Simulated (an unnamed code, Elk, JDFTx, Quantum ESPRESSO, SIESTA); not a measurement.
**One calculation of MgS, 5 ways**

```
S Mg
1.0
     0.00000    2.60165    2.60165
     2.60165    0.00000    2.60165
     2.60165    2.60165    0.00000
S Mg
1 1
Direct
  0.50000 0.50000 0.50000
  0.00000 0.00000 0.00000
```

Alike in all runs: task equation of state; functional PBEsol; k mesh 9 × 9 × 9; occupations fermi-dirac, width 0.05 eV; no spin polarisation; no spin-orbit coupling.

```tsv
program and potentials	plane-wave cutoff (eV)	notes	equilibrium volume (Å³/atom)	bulk modulus (GPa)
JDFTx, PseudoDojo-SR-PBEsol-0.4.1-standard with smoothed tails	1143	-	17.41	78.1
Elk, all-electron APW+lo, large basis	-	-	17.39	78.1
SIESTA, files PseudoDojo sr-pbesol-0.4.1-standard, DZP (energy shift 0.003 Ry; two zetas on semicore shells)	-	atomic basis	17.88	76.2
unnamed code, all-electron LAPW, scalar-relativistic	-	-	17.39	78.1
Quantum ESPRESSO, PseudoDojo 0.4.1 SR PBEsol standard	1143	-	?	?
```

Q: Estimate from the other rows what the run with Quantum ESPRESSO, PseudoDojo 0.4.1 SR PBEsol standard gave.

A: Equilibrium volume 17.41 Å³/atom; bulk modulus 77.8 GPa. The other rows, which needn't bracket it: equilibrium volume 17.39 to 17.88; bulk modulus 76.2 to 78.1.

The unnamed code was a development build. The version of Quantum ESPRESSO was 7.5.
